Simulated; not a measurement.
## 5 guesses for ZrS₂ and where they end

Method: DFT PBE, scalar-relativistic, plane waves, PAW. All cells share a 420 eV cutoff and Γ-centred k meshes spaced at most about 0.3 Å⁻¹ (about 0.25 or finer for metals, 2π included). No spin polarisation in the final relaxations.

Each guess was relaxed in cell and atoms at zero pressure, within the symmetry of its start. These are static total energies at zero pressure. Coordination counts S atoms around Zr (those within 1.25 times the shortest such distance or 1.15 times the sum of covalent radii; a plus sign parts nearer from farther groups).

| guess | made from | start group | V start (Å³/atom) | end group | V end (Å³/atom) | coordination at the end | gap on mesh (eV) | E over the lowest end (meV/atom) |
| --- | --- | --- | --- | --- | --- | --- | --- | --- |
| 1 | random cell | P2/m | 23.9 | P4/mmm | 23.6 | Zr 8 | 0 | 434 |
| 2 | a cell as deposited in COD | P-3m1 | 22.3 | P-3m1 (cadmium iodide) | 26.5 | Zr 6 | 1.14 | 0 |
| 3 | random cell | P4/nmm | 26.3 | ? | ? | ? | ? | ? |
| 4 | random cell | Pbam | 21.0 | P6/mmm | 22.4 | Zr 6 | 0 | 1087 |
| 5 | random cell | R-3m | 20.5 | R-3m | 20.4 | Zr 8 | 0 | 281 |

Guess 3 as it starts:

```yaml
crystal:
  lattice:
    - [4.37042, 0.00000, 0.00000]
    - [0.00000, 4.37042, 0.00000]
    - [0.00000, 0.00000, 8.27313]
  atoms:
    - { symbol: Zr, position: [0.50000, 0.00000, 0.19574] }
    - { symbol: Zr, position: [0.00000, 0.50000, 0.80426] }
    - { symbol: S, position: [0.50000, 0.50000, 0.19056] }
    - { symbol: S, position: [0.00000, 0.00000, 0.19056] }
    - { symbol: S, position: [0.00000, 0.00000, 0.80944] }
    - { symbol: S, position: [0.50000, 0.50000, 0.80944] }
```

Question: Predict the end of this guess and its energy over the lowest end.

Answer: It ends in space group P4/nmm (No. 129), with a = 4.578 Å, c = 7.166 Å, 25.0 Å³/atom and no gap. It lies 0.41 eV/atom over the lowest end, above guess 5 and below guess 1. Counting S atoms around Zr, this end has Zr 4+4 and the lowest (guess 2) has Zr 6.

```yaml
crystal:
  lattice:
    - [4.57811, 0.00000, 0.00000]
    - [0.00000, 4.57811, 0.00000]
    - [0.00000, 0.00000, 7.16592]
  atoms:
    - { symbol: Zr, position: [0.50000, 0.00000, 0.04128] }
    - { symbol: Zr, position: [0.00000, 0.50000, 0.95872] }
    - { symbol: S, position: [0.50000, 0.50000, 0.20820] }
    - { symbol: S, position: [0.00000, 0.00000, 0.20820] }
    - { symbol: S, position: [0.00000, 0.00000, 0.79180] }
    - { symbol: S, position: [0.50000, 0.50000, 0.79180] }
```

Formation energies are uncorrected and refer to the elements' standard structures at the same level.

Question: Is the lowest end bound against the elements?

Answer: Yes: its formation energy is −1.566 eV/atom. Whether it is stable depends on the other phases of the system, which aren't compared here.

Weakly bound directions are ill-defined at this level, which has no dispersion term (P-3m1, P4/nmm, P4/mmm), and this can change margins and order among such cells. Kohn–Sham gaps at this level usually fall short of measured ones. The zero gap of R-3m may come from the functional, which often closes small gaps. The reference form of S is held partly by dispersion forces, which this level lacks. Cells relaxed within their symmetry can be saddle points. Some structure types and database cells were kept out of the candidates from the start, so a known form may be missing.

Timing: 5 of the runs behind this (PBE cell relaxation; inputs of 3 to 6 atoms) needed 15 s to 4.6 min of wall time each (median 40 s), on one thread of Intel Xeon at 2.7 GHz. Launch command: `dft run input.yaml --threads 1 --pin off --max-ram 2560MiB --backend cpu --events-out ev --progress --plain --runs-dir out`. The hosts were shared, so the times are rough. The program was a development build.
